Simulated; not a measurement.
This guess for TaBiO4 is about to be relaxed.

```cif
data_structure
_symmetry_space_group_name_H-M 'P 1'
_symmetry_Int_Tables_number 1
_cell_length_a 5.2003
_cell_length_b 5.2003
_cell_length_c 5.2003
_cell_angle_alpha 60.000
_cell_angle_beta 60.000
_cell_angle_gamma 60.000
_cell_volume 99.44
loop_
_atom_site_label
_atom_site_type_symbol
_atom_site_fract_x
_atom_site_fract_y
_atom_site_fract_z
_atom_site_occupancy
Ta1 Ta 0.00000 0.00000 0.00000 1
Bi1 Bi 0.50000 0.50000 0.50000 1
O1 O 0.37601 0.37601 0.37601 1
O2 O 0.37601 0.37601 0.87198 1
O3 O 0.37601 0.87198 0.37601 1
O4 O 0.87198 0.37601 0.37601 1
```

Theory: DFT PBE, scalar-relativistic, plane waves, PAW. Cutoff 420 eV, Gaussian smearing, Γ-centred meshes. Cell and atoms relax first on a coarse mesh and then on a finer one. In between, the cell is made exact in the group found at 0.06 Å. In metals the finer mesh still leaves noise of several meV/atom or more. The steps can't lower the symmetry of their start. No spin polarisation.

A guess keeps its type if space group and coordination stay and the shape of the cell changes little (axis ratios within about 15 %, angles within 6°); the volume may change.

Question: Does this structure survive the relaxation?

Answer: It keeps its type. The symmetry stays F-43m (No. 216). The volume per atom grows by 20.7 %, from 16.6 to 20.0 Å³. The shortest distance goes from 1.58 Å (Bi–O) to 1.97 Å (Bi–O). Counting neighbours within 15 % of an atom's shortest distance, the start has Bi 4, O 1, Ta 12 and the end Bi 4, O 1, Ta 12.

Formation energies are uncorrected and refer to the elements' standard structures at the same level (O₂ as a molecule).

Question: At what energy does it end?

Answer: +1.14 eV/atom. It can't be a ground state, since the elements alone are lower.

The last run used an 8×8×8 mesh for its 6-atom cell and Gaussian smearing of 0.10 eV. These runs have no spin–orbit coupling, which can matter for Bi and Ta. Symmetry constrained the relaxation, so the result can be a saddle point. Another cell of TaBiO4 relaxed alike, in Cmcm (a measured cell (COD)), lies 3.36 eV/atom lower, so this cell isn't the stable form at this level.

Wall times, where recorded: PBE single point (6 atoms), 3.5 s; PBE cell relaxation (4 runs, 6 to 12 atoms), 26 s to 2.9 min each. They ran on one thread of Intel Xeon Platinum 8375C (Ice Lake). Launch command: `dft run input.yaml --threads 1 --pin off --max-ram 2560MiB --backend cpu --events-out ev --progress --plain --runs-dir out`. Each time covers all that its run computed. The hosts were shared, so the times are rough. The program was a development build.
